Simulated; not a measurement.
Crystal: Cs.

```
Cs
1.0
     5.56631    0.00000    0.00000
    -2.78315    4.82056    0.00000
     0.00000    0.00000    9.25848
Cs
2
Cartesian
  2.7832 1.6069 6.9439
  0.0000 3.2137 2.3146
```

This isn't the form of Cs at room conditions, which is bcc.

```yaml
Program: an electronic-structure code
Task: single point
Functional: PBE
Potentials_or_basis: built-in PAW
Cutoff: "420 eV (not typed: the program's choice for these potentials)"
k_mesh: 6 × 6 × 3
Occupations: fermi-dirac, width 0.05 eV
Spin: no spin polarisation
```

On this cell: pressure -0.1 GPa; largest force under 0.003 eV/Å; band gap on the k mesh none (metal or under the smearing width).

The same run follows on a disturbed copy (atoms moved at random, drawn with an rms of 0.05 Å):

```
CELL_PARAMETERS angstrom
5.56631 0.00000 0.00000
-2.78315 4.82056 0.00000
0.00000 0.00000 9.25848
ATOMIC_POSITIONS crystal
Cs 0.65998 0.32975 0.74806
Cs 0.34196 0.67897 0.24797
```

**Question.** What does the disturbed cell give?

**Answer.** The energy (extrapolated to zero smearing) moves by +0.1 meV/atom; pressure -0.1 GPa; largest force 0.003 eV/Å; band gap on the k mesh none (metal or under the smearing width).

Forces in eV/Å, atoms in the order of the input:
```
Cs   0.001  0.003  0.000
Cs  -0.001 -0.003  0.000
```

Stress tensor (GPa, compression positive):
```
-0.06  0.00  0.00
 0.00 -0.05  0.00
 0.00  0.00 -0.13
```

Timing: of two timed runs behind this (PBE single point; inputs of 2 atoms), the shorter took 3.1 s of wall time and the longer 10 s, on 2 threads of Intel Xeon at 2.7 GHz. Launch command: `dft run input.yaml --threads 2 --pin off --max-ram 5120MiB --backend cpu --events-out ev --progress --plain --runs-dir out`. The hosts were shared with other jobs. The program was a development build.
